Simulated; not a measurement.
**ZnAg, one cell by several methods**

```
Zn Ag
1.0
     3.15600    0.00000    0.00000
     0.00000    3.15600    0.00000
     0.00000    0.00000    3.15600
Zn Ag
1 1
Direct
  0.50000 0.50000 0.50000
  0.00000 0.00000 0.00000
```

Atoms are numbered in the order listed.

The cell is COD entry 9008800, as deposited and not checked against the literature; nothing was relaxed.

Levels of theory: DFT, r2SCAN, PAW with the program's default frozen-core files, scalar-relativistic; DFT, r2SCAN, all-electron LAPW, scalar-relativistic.

For PAW: a Γ-centred 10×10×10 k mesh, Fermi–Dirac smearing of 0.03 eV, cutoff 500 eV, no spin polarisation; the PAW files were made with PBE, and the program remakes their frozen cores for this functional. LAPW targets a basis error of 1 meV/atom. The runs share mesh, smearing and spin set-up. Plane-wave (PAW) pressures include the program's estimate of the Pulay term.

Stress and pressure are positive in compression.

Levels count from the Fermi level.

| quantity | PAW | LAPW |
| --- | --- | --- |
| pressure (GPa) | -1.54 | -1.48 |
| highest filled level at X (eV) | -2.849 | -2.847 |
| lowest empty level at X (eV) | 10.940 | 10.946 |
| highest filled level at M (eV) | -1.757 | -1.760 |
| lowest empty level at M (eV) | 1.458 | 1.464 |

PAW's pressure differs from the LAPW value by -0.06 GPa.

Run times: of two timed runs behind this (inputs of 2 atoms), the shorter took 7.8 s of wall time and the longer 19 s, on one thread (processor not recorded). The program was a development build.
